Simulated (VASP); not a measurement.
Sc4Hg11 (a cell with a defect), 15 atoms in the cell. The cell holds a defect, 15 atoms: a = 6.325 Å, b = 6.325 Å, c = 9.458 Å, α = 90.00°, β = 90.00°, γ = 120.00°. 

* Program: VASP 6.6.1
* Task: single point
* Functional: PBE
* Potentials or basis: VASP PAW PBE potentials, release 64 (Hg, Sc_sv)
* Cutoff: 520 eV
* k mesh: 3 × 3 × 2
* Occupations: gaussian, width 0.1 eV
* Spin: no spin polarisation
* Dipole correction: no
* Further INCAR settings: LREAL = Auto; ALGO = Fast; EDIFF = 1e-07; NBANDS = 101

Potentials or basis: VASP PAW PBE potentials, release 64 (Hg, Sc_sv).

The run is started by

```sh
$ cat potpaw_PBE.64/Hg/POTCAR potpaw_PBE.64/Sc_sv/POTCAR > POTCAR
$ mpirun -np 1 vasp_std > vasp.out
```

Hardware: 1 thread of Intel(R) Xeon(R) Platinum 8259CL CPU @ 2.50GHz (Skylake/Cascade Lake) (shared host).

Problem. Estimate the wall time of this run.

Solution. Run time: 12 min on 1 thread of Intel(R) Xeon(R) Platinum 8259CL CPU @ 2.50GHz (Skylake/Cascade Lake), on a shared host, peak memory 0.52 GiB. Counts: scf iterations 23, k points 10.
